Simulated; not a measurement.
# NbN (P6_3/mmc): one cell under locks on the spin (series 2), part 2 of 3

Aim: hold or release the moments of NbN (P6_3/mmc) in several ways at one fixed cell, and compare the energies. Cell and atoms stay fixed.

DFT LDA+U (U_eff = 6 eV on Nb d), plane waves, PAW.

**4. Total moment locked, 4.00 μB per cell**

Input file input.yaml:

```yaml
crystal:
  lattice:
    - [2.9670017, 0.0, 0.0]
    - [-1.48350085, 2.56949885, 0.0]
    - [0.0, 0.0, 5.53800106]
  atoms:
    - { symbol: Nb, position: [0.3333333333, 0.6666666667, 0.25], spin: 2.0 }
    - { symbol: Nb, position: [0.6666666667, 0.3333333333, 0.75], spin: 2.0 }
    - { symbol: "N", position: [0.0, 0.0, 0.0] }
    - { symbol: "N", position: [0.0, 0.0, 0.5] }
basis:
  ecutwfc: 420
  ecutrho_ratio: 4
kpoints:
  mp_grid: { grid: [7, 7, 4] }
hamiltonian:
  xc: lda
  hubbard:
    sites:
      - { site: 0, l: d, u_eff: 6.0, starting_ns: [{ spin: up, occupation_matrix: s0up }, { spin: down, occupation_matrix: s0down }] }
      - { site: 1, l: d, u_eff: 6.0, starting_ns: [{ spin: up, occupation_matrix: s1up }, { spin: down, occupation_matrix: s1down }] }
    occupation_matrices:
      s0up:
        matrix:
          - [0.97, 0.0, 0.0, 0.0, 0.0]
          - [0.0, 0.02, 0.0, 0.0, 0.0]
          - [0.0, 0.0, 0.02, 0.0, 0.0]
          - [0.0, 0.0, 0.0, 0.02, 0.0]
          - [0.0, 0.0, 0.0, 0.0, 0.97]
      s0down:
        matrix:
          - [0.02, 0.0, 0.0, 0.0, 0.0]
          - [0.0, 0.02, 0.0, 0.0, 0.0]
          - [0.0, 0.0, 0.02, 0.0, 0.0]
          - [0.0, 0.0, 0.0, 0.02, 0.0]
          - [0.0, 0.0, 0.0, 0.0, 0.02]
      s1up:
        matrix:
          - [0.97, 0.0, 0.0, 0.0, 0.0]
          - [0.0, 0.02, 0.0, 0.0, 0.0]
          - [0.0, 0.0, 0.02, 0.0, 0.0]
          - [0.0, 0.0, 0.0, 0.02, 0.0]
          - [0.0, 0.0, 0.0, 0.0, 0.97]
      s1down:
        matrix:
          - [0.02, 0.0, 0.0, 0.0, 0.0]
          - [0.0, 0.02, 0.0, 0.0, 0.0]
          - [0.0, 0.0, 0.02, 0.0, 0.0]
          - [0.0, 0.0, 0.0, 0.02, 0.0]
          - [0.0, 0.0, 0.0, 0.0, 0.02]
    ns_hold: { iters: 8 }
scf:
  occupations: { method: gaussian, width: 0.05 }
  lower_state_search: "off"
  max_iter: 150
output:
  forces: true
  stress: true
  eigenvalues: true
  populations: true
  hubbard: { sites: [{ site: 0, l: d }, { site: 1, l: d }] }
magnetization:
  spin_polarized: true
  initial_magnetization: 4.0
  spin_locking: { lock_magnetization: hard }
```

The typed matrices put 0.97 on the chosen orbitals and 0.02 on the others, and are held for 8 cycles. The lock stays on to the end, so the result is a constrained state.

The run is started by

```sh
$ dft run input.yaml --threads 2 --pin off --max-ram 3072MiB --backend cpu --events-out ev --progress --plain --runs-dir out
```

The program printed:

```text
Warning: crystal.symmetry: narrowed to the stabiliser of the occupation matrices — unitary ops 24 → 8; lowered by the specified shells (site 0, l: d), (site 1, l: d); largest admitted image defect 4.4e-16, smallest excluded 7.1e-1 — at a splitting's scale: the group the occupation matrices' own texture admits
Warning: output.stress: scf.convergence.dr2_threshold = 1e-7 eV (the SCF's general default) is looser than the 4e-10 eV advised for a printed stress (1e-10 eV for each atom of the cell: 4). What an SCF threshold leaves in a stress goes as its square root, and in the free energy as the threshold itself, and one threshold admits the most on a small cell: of the crystals measured, under no hybrid functional and no lock of the moments, on runs that ended without the residual-converged pass, on stresses that held no estimate of that error, the worst erred by over 100 MPa in a component at 1e-7 eV an atom and by under 5 at 1e-10. Set scf.convergence.dr2_threshold to 4e-10 eV or tighter. The threshold is an SCF's pass mark: one that does not reach it within its budget of iterations ends unconverged, or closes short of it on a stop that the run arms, and scf.convergence.dr2_threshold's page says what that costs each kind of run
Warning: RAYON_NUM_THREADS=2 ignored (pool sized by the plan → 2); use --threads N
Nb: projections on atomic orbitals take those of the free atom [Ar 3d10] 4s2 4p6 4d4 5s1, of charge +0.00 (hamiltonian.pseudopotentials.projection_atoms); the dataset's partial waves leave at most 4.9e-6 of an orbital's norm unspanned inside its sphere
N: projections on atomic orbitals take those of the free atom [He] 2s2 2p3, of charge +0.00 (hamiltonian.pseudopotentials.projection_atoms); the dataset's partial waves leave at most 9.3e-9 of an orbital's norm unspanned inside its sphere
Engine: dft, aarch64-unknown-linux-gnu
Pseudopotentials: kind: paw
Pseudopotential: Nb, paw, valence charge 13, recommended cutoff 420 eV (normal), Nb.paw
Pseudopotential: N, paw, valence charge 5, recommended cutoff 420 eV (normal), N.paw
Functional definition: SPW92
  exchange = slater_x
  correlation = pw_c
Crystal: 4 atoms, lattice volume = 42.220 Å³
Basis set: ecut = 420 eV, 823 PW (Γ)
Bands: 24, of which v1, the nominal top of the filled ones, is band 18 counted from 1 (17 counted from 0)
Symmetry: 8 space group operations
k-points: 48 of 196
Non-local potential: Nb, projectors of the file, l = 0: 3, l = 1: 2, l = 2: 2, l = 3: 1
Non-local potential: N, projectors of the file, l = 0: 2, l = 1: 2, l = 2: 1
PAW form: soft (Blöchl's): semilocal exchange-correlation on the pseudo side does not see the compensation charge
PAW frozen core: Nb, regenerated for the run's functional, and the local potential with it (the file was generated under x = pbe(κ = 0.804, μ = 0.2195149727645171), c = pbe(β = 0.06672455060314922))
PAW frozen core: N, regenerated for the run's functional, and the local potential with it (the file was generated under x = pbe(κ = 0.804, μ = 0.2195149727645171), c = pbe(β = 0.06672455060314922))
PAW one-centre angular grid: Nb, 590 points (default); XC on 64 Gauss nodes
PAW one-centre angular grid: N, 110 points (default); XC on 64 Gauss nodes
Initial density: superposition of atomic densities (chi_scale 0.1, normalization cell, long waves kept (reshape's long-wave potential 0.00 eV rms))
Starting moments: Σ|m| = 4 μB on 2 of 4 sites
Initial wavefunctions: pseudopotential atomic-orbital guess
Functional: x = slater, c = lda
SCF iter   1: F=—  HF=-9622.311702 eV  |F-HF|=—  |Δ(HF+E_count)|=         —  Δρ=1.09e-1 (↑1.09e-1 ↓7.91e-2)  dr2=1.21e1  dr2_m=1.11e0  M=4.000 μB ∫|m|=4.000 μB  β_m=0.30  ethr=3.10e-3  ⟨swp⟩=5.8  Hψ=10131  notcnv=0
preconditioner: auto → none  [insulator: Δε(μ)=0.167 eV  Ē_g=10.991 eV  σ=0.050 eV  W_gap=0.98  n_scr=10 (ndim 8)  ℏωp=25.6 eV  f_vac=0.000  D(μ)=0.01/eV (n_scr^D=0)  ε∞_Penn≈6.4]
SCF iter   2: F=—  HF=-9619.347563 eV  |F-HF|=—  |Δ(HF+E_count)|=    2.96e0  Δρ=4.81e-2 (↑4.81e-2 ↓4.38e-2)  dr2=4.56e-1  dr2_m=4.95e-1  M=4.000 μB ∫|m|=4.001 μB  β_m=0.32  ethr=3.10e-3  ⟨swp⟩=3.2  Hψ=5111  notcnv=0  defer=98
SCF iter   3: F=—  HF=-9619.422456 eV  |F-HF|=—  |Δ(HF+E_count)|=   7.49e-2  Δρ=3.27e-2 (↑3.27e-2 ↓2.93e-2)  dr2=1.88e-1  dr2_m=2.40e-1  M=4.000 μB ∫|m|=4.001 μB  β_m=0.62  ethr=1.27e-3  ⟨swp⟩=2.0  Hψ=3034  notcnv=0  defer=98
SCF iter   4: F=—  HF=-9619.520952 eV  |F-HF|=—  |Δ(HF+E_count)|=   9.85e-2  Δρ=1.89e-3 (↑1.89e-3 ↓1.25e-3)  dr2=8.62e-4  dr2_m=5.19e-4  M=4.000 μB ∫|m|=4.001 μB  β_m=0.77  ethr=5.21e-4  ⟨swp⟩=2.8  Hψ=4360  notcnv=0  defer=98
SCF iter   5: F=—  HF=-9619.520908 eV  |F-HF|=—  |Δ(HF+E_count)|=   4.46e-5  Δρ=3.23e-4 (↑1.42e-4 ↓3.23e-4)  dr2=2.75e-5  dr2_m=1.55e-5  M=4.000 μB ∫|m|=4.001 μB  β_m=0.77  ethr=2.39e-6  ⟨swp⟩=2.5  Hψ=4111  notcnv=0  defer=98
SCF iter   6: F=—  HF=-9619.520909 eV  |F-HF|=—  |Δ(HF+E_count)|=   9.52e-7  Δρ=4.86e-5 (↑4.86e-5 ↓4.31e-5)  dr2=1.41e-6  dr2_m=3.43e-7  M=4.000 μB ∫|m|=4.001 μB  β_m=0.74  ethr=7.64e-8  ⟨swp⟩=2.0  Hψ=3982  notcnv=0  defer=98
SCF iter   7: F=—  HF=-9619.520908 eV  |F-HF|=—  |Δ(HF+E_count)|=   2.38e-7  Δρ=1.27e-5 (↑9.20e-6 ↓1.27e-5)  dr2=3.01e-8  dr2_m=2.61e-8  M=4.000 μB ∫|m|=4.001 μB  β_m=0.81  ethr=3.91e-9  ⟨swp⟩=2.0  Hψ=3931  notcnv=0  defer=98
SCF iter   8: F=—  HF=-9619.520908 eV  |F-HF|=—  |Δ(HF+E_count)|=   2.88e-8  Δρ=2.02e-6 (↑1.66e-6 ↓2.02e-6)  dr2=6.87e-10  dr2_m=1.09e-9  M=4.000 μB ∫|m|=4.001 μB  β_m=0.86  ethr=8.37e-11  ⟨swp⟩=2.1  Hψ=3739  notcnv=0  defer=98
SCF iter   9: F=—  HF=-9619.520908 eV  |F-HF|=—  |Δ(HF+E_count)|=  9.86e-10  Δρ=5.12e-7 (↑5.12e-7 ↓4.74e-7)  dr2=5.84e-11  dr2_m=8.04e-11  M=4.000 μB ∫|m|=4.001 μB  β_m=0.86  ethr=1.91e-12  ⟨swp⟩=4.2  Hψ=8056  notcnv=0
Mixer restart at iter 9: flushing history
[... 7 lines left out ...]
SCF iter  17: F=—  HF=-9622.051856 eV  |F-HF|=—  |Δ(HF+E_count)|=   5.11e-3  Δρ=1.13e-3 (↑1.13e-3 ↓3.60e-4)  dr2=3.80e-4  dr2_m=1.17e-4  M=4.000 μB ∫|m|=4.188 μB  β_m=0.98  ethr=1.00e-12  ⟨swp⟩=6.5  Hψ=10327  notcnv=0  defer=118
SCF iter  18: F=—  HF=-9622.054453 eV  |F-HF|=—  |Δ(HF+E_count)|=   2.60e-3  Δρ=7.07e-4 (↑7.07e-4 ↓1.56e-4)  dr2=9.52e-5  dr2_m=5.34e-5  M=4.000 μB ∫|m|=4.203 μB  β_m=0.99  ethr=1.00e-12  ⟨swp⟩=6.6  Hψ=9746  notcnv=0  defer=118
SCF iter  19: F=—  HF=-9622.055733 eV  |F-HF|=—  |Δ(HF+E_count)|=   1.28e-3  Δρ=6.42e-4 (↑6.42e-4 ↓2.04e-4)  dr2=1.36e-4  dr2_m=5.84e-5  M=4.000 μB ∫|m|=4.205 μB  β_m=1.00  ethr=1.00e-12  ⟨swp⟩=6.1  Hψ=9421  notcnv=0  defer=117
SCF iter  20: F=—  HF=-9622.055717 eV  |F-HF|=—  |Δ(HF+E_count)|=   1.65e-5  Δρ=4.37e-4 (↑4.37e-4 ↓9.41e-5)  dr2=8.71e-5  dr2_m=1.45e-5  M=4.000 μB ∫|m|=4.198 μB  β_m=0.85  ethr=1.00e-12  ⟨swp⟩=6.2  Hψ=9334  notcnv=0  defer=117
SCF iter  21: F=—  HF=-9622.055903 eV  |F-HF|=—  |Δ(HF+E_count)|=   1.86e-4  Δρ=7.38e-5 (↑7.38e-5 ↓1.98e-5)  dr2=1.32e-6  dr2_m=6.69e-7  M=4.000 μB ∫|m|=4.196 μB  β_m=0.92  ethr=1.00e-12  ⟨swp⟩=5.9  Hψ=8665  notcnv=0  defer=117
SCF iter  22: F=—  HF=-9622.055907 eV  |F-HF|=—  |Δ(HF+E_count)|=   4.06e-6  Δρ=2.92e-5 (↑2.92e-5 ↓9.93e-6)  dr2=4.79e-7  dr2_m=7.67e-8  M=4.000 μB ∫|m|=4.197 μB  β_m=0.96  ethr=1.00e-12  ⟨swp⟩=4.2  Hψ=6547  notcnv=0  defer=117
SCF iter  23: F=—  HF=-9622.055907 eV  |F-HF|=—  |Δ(HF+E_count)|=   2.88e-7  Δρ=2.46e-5 (↑2.46e-5 ↓4.93e-6)  dr2=2.79e-7  dr2_m=5.22e-8  M=4.000 μB ∫|m|=4.197 μB  β_m=0.98  ethr=1.00e-12  ⟨swp⟩=4.0  Hψ=6431  notcnv=0  defer=117
iter 24 did not close the SCF: its close was put off for a magnetic moment that had not settled (scf_convergence_deferred on its scf_iter line)
SCF iter  24: F=-9622.055907 eV  HF=-9622.055907 eV  |F-HF|=3.10e-8  |Δ(HF+E_count)|=   3.72e-7  Δρ=9.76e-6 (↑9.76e-6 ↓5.12e-6)  dr2=2.36e-8  dr2_m=1.46e-8  M=4.000 μB ∫|m|=4.197 μB  β_m=0.99  ethr=1.00e-12  ⟨swp⟩=3.7  Hψ=9886  notcnv=0
SCF iter  25: F=-9622.055907 eV  HF=-9622.055907 eV  |F-HF|=3.42e-8  |Δ(HF+E_count)|=   9.45e-8  Δρ=6.76e-6 (↑6.76e-6 ↓3.64e-6)  dr2=4.55e-8  dr2_m=1.37e-9  M=4.000 μB ∫|m|=4.197 μB  ethr=1.00e-12  ⟨swp⟩=1.0  Hψ=8783  notcnv=0
WARN: hamiltonian.hubbard: on 2 of 4 specified blocks the occupation matrix of this SCF's result fails the test of the specified filling. At site 0 ↑ (sites count from 0 in the list of atoms of the cell that this SCF solves) the least filled combination of the orbitals specified full has occupation 0.771, and the fullest combination of the orbitals specified empty has occupation 0.594; the filling counts as kept where the first is at least 0.75 and exceeds the second by more than 0.25. The same holds at site 1 ↑. The state of this SCF's result may not hold the specified filling, though these bounds can also misjudge a state that does. This warning does not say which state is lower in energy, or whether the specified filling is a self-consistent state at all; see hamiltonian.hubbard.sites[].starting_ns, Limitations, and scf.initial_density.shell_occupations in the input reference
SCF 1 converged in 25 iterations: F = -9622.055907 eV  dr2 = 4.55e-8
SCF converged after 25 iterations
Stability checked in part: among states of this total moment the steps that led to this state did not find it unstable. No probe was made; neither looks for a lower state of another moment (fixed_total_moment; see scf.lower_state_search)
Magnetization: 4.0000 μB (20.0000 up, 16.0000 down)
Absolute magnetization: 4.1968 μB (∫|ρ↑−ρ↓|, with the PAW one-centre terms)
Spin contamination: 0.0800 ħ² per cell (⟨S²⟩ above its minimum at these occupations)
Per-site moments (μB) at R_I (Å): [(1.1090600036693359, 0.9085500816973768), (1.1090600036693354, 0.9085500816973767), (-0.018777582698465144, 0.9085500816973767), (-0.01877758269846502, 0.9085500816973768)]
Free energy (F): -9622.055907 eV
Harris-Foulkes:  -9622.055907 eV  (|F-HF|=3.42e-8)
Internal energy: -9622.053967 eV  (E = F + TS)
E sigma→0 (E₀):  -9622.054937 eV
Entropy (-TS):   -0.001941 eV (-0.485 meV/atom)
Fermi energy:    19.976629 (↑ 21.148823, ↓ 18.329372) eV
--- Per-component energies (eV) ---
  E_band       = -12.325525
  E_kinetic    = 1070.653779
  E_local      = -1472.731684  (includes V_loc(G=0)·N_el)
  E_nonlocal   = 345.444974
  E_hartree    = 447.454383
  E_xc         = -473.021993
  E_vxc        = -584.271189  (∫ρ·V_xc dr)
  E_hubbard    = 10.145150  (on-site DFT+U / exact-exchange correction)
  E_vhub       = -2.519089  (the Hubbard potential's part of the band-sum identity)
  E_paw        = -6168.201757  (= ΣΔE_a)
  E_vpaw       = -263.810731  (= ΣTr[D̂ρ^β])
  E_aug_tail   = 0.000197  (compensation charges beyond the density's cutoff)
  E_ewald      = -3382.808495
  E_core_change = 1.011477  (= ΣΔE_core)
  E_smearing   = -0.001941  (= −TS)
  E_closure    = 0.000000  (closes the sum)
  Σ components = -9622.055907   (vs F -9622.055907, Δ=0.00e0)
--- Specified on-site occupations, and those of the state reported ---
  electrons in the specified blocks: 4.2000 specified, 7.6032 found
  site 0 (l=d) ↑: largest change of an orbital's occupation 0.5741; electrons 2.0000 specified, 2.8935 found; spectral distance 0.7513
  site 1 (l=d) ↑: largest change of an orbital's occupation 0.5741; electrons 2.0000 specified, 2.8935 found; spectral distance 0.7513
  site 0 (l=d) ↓: largest change of an orbital's occupation 0.2295; electrons 0.1000 specified, 0.9081 found; spectral distance 0.3839
  site 1 (l=d) ↓: largest change of an orbital's occupation 0.2295; electrons 0.1000 specified, 0.9081 found; spectral distance 0.3839
--- Forces (eV/Å), atoms counted from 1 ---
  atom   1  Nb     0.00000000     0.11770751     0.00000000
  atom   2  Nb     0.00000000    -0.11770751     0.00000000
  atom   3  N     -0.00000000    -0.00000000     0.00000000
  atom   4  N     -0.00000000    -0.00000000     0.00000000
  max |Σ_I F_I| component: 1.39e-17 eV/Å
--- Stress (GPa, compression-positive) ---
       38.174575       0.000000       0.000000
        0.000000      39.119127       0.000000
        0.000000       0.000000      21.858906
  P = ⅓ Tr σ = 33.0509 GPa (330.509 kbar)
--- Band table (eV; the first three rows and the last of 96) ---
  k-point 0 ↑: bands = ["-36.0504", "-36.0360", "-12.7741", "-11.9353", "-11.7654", "-11.7539", "-11.7253", "-11.7137", "3.0788", "5.8371", "10.0304", "13.9039", "14.3286", "14.5250", "16.5232", "16.5486", "16.6716", "17.6982", "17.7649", "19.2792", "21.0652", "21.1812", "22.1393", "22.7243"]
  k-point 1 ↑: bands = ["-36.0417", "-36.0297", "-12.6613", "-12.0705", "-11.7594", "-11.7479", "-11.7311", "-11.7195", "3.4160", "5.3025", "10.6536", "13.5429", "14.0456", "14.6501", "15.3501", "15.8173", "18.1470", "18.1777", "18.8255", "19.2317", "20.9941", "21.2638", "22.5746", "22.6051"]
  k-point 2 ↑: bands = ["-36.0285", "-36.0285", "-12.3770", "-12.3770", "-11.7451", "-11.7451", "-11.7335", "-11.7335", "4.2793", "4.2793", "12.0400", "12.0400", "14.5069", "14.5069", "15.0653", "15.0653", "18.8612", "18.8612", "19.8620", "19.8620", "20.3898", "20.3898", "23.3251", "23.3251"]
  k-point 47 ↓: bands = ["-34.7962", "-34.7962", "-11.5369", "-11.5369", "-11.0435", "-11.0435", "-10.8817", "-10.8817", "5.4039", "5.4039", "13.9902", "13.9902", "14.9097", "14.9097", "15.9551", "15.9551", "20.9084", "20.9084", "24.5059", "24.5059", "25.2734", "25.2734", "25.6073", "25.6073"]
Occupation matrices written to <dir>
--- Löwdin populations: 4 sites ---
  site symbol       q [e]    m [muB]
     0     Nb     12.1988     2.0316
     1     Nb     12.1988     2.0316
     2      N      5.7210    -0.0640
     3      N      5.7210    -0.0640
  spilling = 0.004454 (of n_electrons = 36.000000)
--- Occupation matrices: 2 shells (run DFT+U table (all-electron-ortho-atomic); ε = 6.13e-3) ---
  Nb0 d_4D: site group D3h (-6m2)
  Nb0 d_4D up     Tr n = 2.8935  λ = 0.316 0.335 0.594 0.771 0.877  [yz 1.00 E''(1.00) | xz 1.00 E''(1.00) | x2-y2 1.00 E'(1.00) | xy 1.00 E'(1.00) | z2 1.00 A1'(1.00)]
  Nb0 d_4D dn     Tr n = 0.9081  λ = 0.104 0.152 0.154 0.249 0.249  [z2 1.00 A1'(1.00) | 2× xy 0.50 E'(1.00) | 2× xz 0.50 E''(1.00)]
  specified occupation → Nb0 d_4D up: matrix, ‖Δ‖_F = 0.7515, Tr Δ = -0.8935, displaced = 0.7386, d_λ = 0.7513; orbital distance = 0.0308
  specified occupation → Nb0 d_4D dn: matrix, ‖Δ‖_F = 0.3839, Tr Δ = -0.8081, displaced = 0.4041, d_λ = 0.3839; orbital distance = 0.0000
  Nb1 d_4D: site group D3h (-6m2)
  Nb1 d_4D up     Tr n = 2.8935  λ = 0.316 0.335 0.594 0.771 0.877  [yz 1.00 E''(1.00) | xz 1.00 E''(1.00) | x2-y2 1.00 E'(1.00) | xy 1.00 E'(1.00) | z2 1.00 A1'(1.00)]
  Nb1 d_4D dn     Tr n = 0.9081  λ = 0.104 0.152 0.154 0.249 0.249  [z2 1.00 A1'(1.00) | 2× xy 0.50 E'(1.00) | 2× xz 0.50 E''(1.00)]
  specified occupation → Nb1 d_4D up: matrix, ‖Δ‖_F = 0.7515, Tr Δ = -0.8935, displaced = 0.7386, d_λ = 0.7513; orbital distance = 0.0308
  specified occupation → Nb1 d_4D dn: matrix, ‖Δ‖_F = 0.3839, Tr Δ = -0.8081, displaced = 0.4041, d_λ = 0.3839; orbital distance = 0.0000
  Tr n, λ and their labels are of the run-group-symmetrised matrices; stabiliser: 8 of 48 elements of G0×{1,Θ} (closed), max defect 7.3e-16 at τ = 1.3e-3
```

Run time: 12 s. Hardware: 2 threads of Arm Neoverse V1, shared host; peak memory 0.39 GiB.

Result: no gap, pressure 33.1 GPa, moments in spheres Nb 1.11 μB, largest force component 0.12 eV/Å, 8 symmetry operations imposed. The program reports that the typed filling wasn't kept.

How the shells are filled (orbitals counted by the eigenvalues of the occupation matrices):

```csv
shell,channel,electrons,over 0.8,0.2 to 0.8,under 0.2
Nb 4d (atom 1),up,2.89,1,4,0
Nb 4d (atom 1),down,0.91,0,2,3
```

**5. Antiferromagnetic site moments held at first, then free**

input.yaml, as its differences from that of step 4:

```diff
@@ -7,3 +7,3 @@
     - { symbol: Nb, position: [0.3333333333, 0.6666666667, 0.25], spin: 2.0 }
-    - { symbol: Nb, position: [0.6666666667, 0.3333333333, 0.75], spin: 2.0 }
+    - { symbol: Nb, position: [0.6666666667, 0.3333333333, 0.75], spin: -2.0 }
     - { symbol: "N", position: [0.0, 0.0, 0.0] }
@@ -38,2 +38,9 @@
         matrix:
+          - [0.02, 0.0, 0.0, 0.0, 0.0]
+          - [0.0, 0.02, 0.0, 0.0, 0.0]
+          - [0.0, 0.0, 0.02, 0.0, 0.0]
+          - [0.0, 0.0, 0.0, 0.02, 0.0]
+          - [0.0, 0.0, 0.0, 0.0, 0.02]
+      s1down:
+        matrix:
           - [0.97, 0.0, 0.0, 0.0, 0.0]
@@ -43,9 +50,2 @@
           - [0.0, 0.0, 0.0, 0.0, 0.97]
-      s1down:
-        matrix:
-          - [0.02, 0.0, 0.0, 0.0, 0.0]
-          - [0.0, 0.02, 0.0, 0.0, 0.0]
-          - [0.0, 0.0, 0.02, 0.0, 0.0]
-          - [0.0, 0.0, 0.0, 0.02, 0.0]
-          - [0.0, 0.0, 0.0, 0.0, 0.02]
     ns_hold: { iters: 8 }
@@ -63,3 +63,2 @@
   spin_polarized: true
-  initial_magnetization: 4.0
-  spin_locking: { lock_magnetization: hard }
+  spin_locking: { lock_spins: true, n_iters: 12 }
```

The typed matrices put 0.97 on the chosen orbitals and 0.02 on the others, and are held for 8 cycles. The lock is temporary (n_iters 12) and is released on the way.

The run is started by

```sh
$ dft run input.yaml --threads 2 --pin off --max-ram 3072MiB --backend cpu --events-out ev --progress --plain --runs-dir out
```

The program printed (excerpt; [...] marks lines left out):

```text
Warning: crystal.symmetry: narrowed to the stabiliser of the occupation matrices — unitary ops 12 → 4, anti-unitary 12 → 4; lowered by the specified shells (site 0, l: d), (site 1, l: d); largest admitted image defect 4.4e-16, smallest excluded 7.1e-1 — at a splitting's scale: the group [...]
Warning: output.stress: scf.convergence.dr2_threshold = 1e-7 eV (the SCF's general default) is looser than the 4e-10 eV advised for a printed stress (1e-10 eV for each atom of the cell: 4). What an SCF threshold leaves in a stress goes as its square root, and in the free energy as the [...]
Warning: RAYON_NUM_THREADS=2 ignored (pool sized by the plan → 2); use --threads N
[...]
WARN: hamiltonian.hubbard: on 4 of 4 specified blocks the occupation matrix of this SCF's result fails the test of the specified filling. At site 0 ↑ (sites count from 0 in the list of atoms of the cell that this SCF solves) the least filled combination of the orbitals specified full has [...]
  specified occupation → Nb0 d_4D up: matrix, ‖Δ‖_F = 0.8647, Tr Δ = +0.0510, displaced = 0.9246, d_λ = 0.8645; orbital distance = 0.7071
  specified occupation → Nb0 d_4D dn: matrix, ‖Δ‖_F = 0.8584, Tr Δ = -1.8308, displaced = 0.9154, d_λ = 0.8584; orbital distance = 0.0000
  Nb1 d_4D: site group D3h (-6m2)
  Nb1 d_4D up     Tr n = 1.9490  λ = 0.263 0.263 0.432 0.433 0.557  [2× xz 0.50 E''(1.00) | 2× xy 0.50 E'(1.00) | z2 1.00 A1'(1.00)]
  Nb1 d_4D dn     Tr n = 1.9308  λ = 0.262 0.262 0.419 0.419 0.569  [2× xz 0.50 E''(1.00) | 2× xy 0.50 E'(1.00) | z2 1.00 A1'(1.00)]
  specified occupation → Nb1 d_4D up: matrix, ‖Δ‖_F = 0.8646, Tr Δ = -1.8490, displaced = 0.9245, d_λ = 0.8646; orbital distance = 0.0000
  specified occupation → Nb1 d_4D dn: matrix, ‖Δ‖_F = 0.8604, Tr Δ = +0.0692, displaced = 0.9172, d_λ = 0.8604; orbital distance = 0.7071
  Tr n, λ and their labels are of the run-group-symmetrised matrices; stabiliser: 24 of 48 elements of G0×{1,Θ} (closed), max defect 2.5e-4 at τ = 2.5e-4
```

Run time: 36 s. Hardware: 2 threads of Arm Neoverse V1, shared host; peak memory 0.42 GiB.

End state: no gap, pressure -3.9 GPa, no moment over 0.05 μB in any sphere, largest force component 0.00 eV/Å, 4 symmetry operations imposed. The program reports that the typed filling wasn't kept.

How the shells are filled (orbitals counted by the eigenvalues of the occupation matrices):

```csv
shell,channel,electrons,over 0.8,0.2 to 0.8,under 0.2
Nb 4d (atom 1),up,1.95,0,5,0
Nb 4d (atom 1),down,1.93,0,5,0
```

[end of part 2 of 3]
